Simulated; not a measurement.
The system is KTaO3.

```xyz
5
Lattice="3.9883 0.0000 0.0000 0.0000 3.9883 0.0000 0.0000 0.0000 3.9883" Properties=species:S:1:pos:R:3 pbc="T T T"
Ta    0.0000    0.0000    0.0000
K     1.9942    1.9942    1.9942
O     0.0000    0.0000    1.9942
O     0.0000    1.9942    0.0000
O     1.9942    0.0000    0.0000
```

Program: an electronic-structure code. Alike in all runs: task band structure; potentials or basis all-electron LAPW, scalar-relativistic; no spin polarisation; cell as given; k mesh 7 × 7 × 7; cutoff (eV) 432; smearing fermi-dirac 0.05 eV; basis error allowed 0.002 eV/atom.

Task: Order these runs on this cell by their band gap on the k mesh, lowest first.
A. level PBE
B. level r2SCAN
C. level LDA

Result: C (2.14 eV), A (2.29 eV), B (2.70 eV).

Caveats: spin-orbit coupling is left out, which moves the levels of the heavy elements.

A k mesh can miss the band edges.

Run times: 3 timed runs behind this (inputs of 5 atoms) took 24 to 30 s of wall time each, on 4 threads of Intel Xeon at 2.5 GHz (Skylake/Cascade Lake). The hosts were shared with other jobs. The program was a development build.
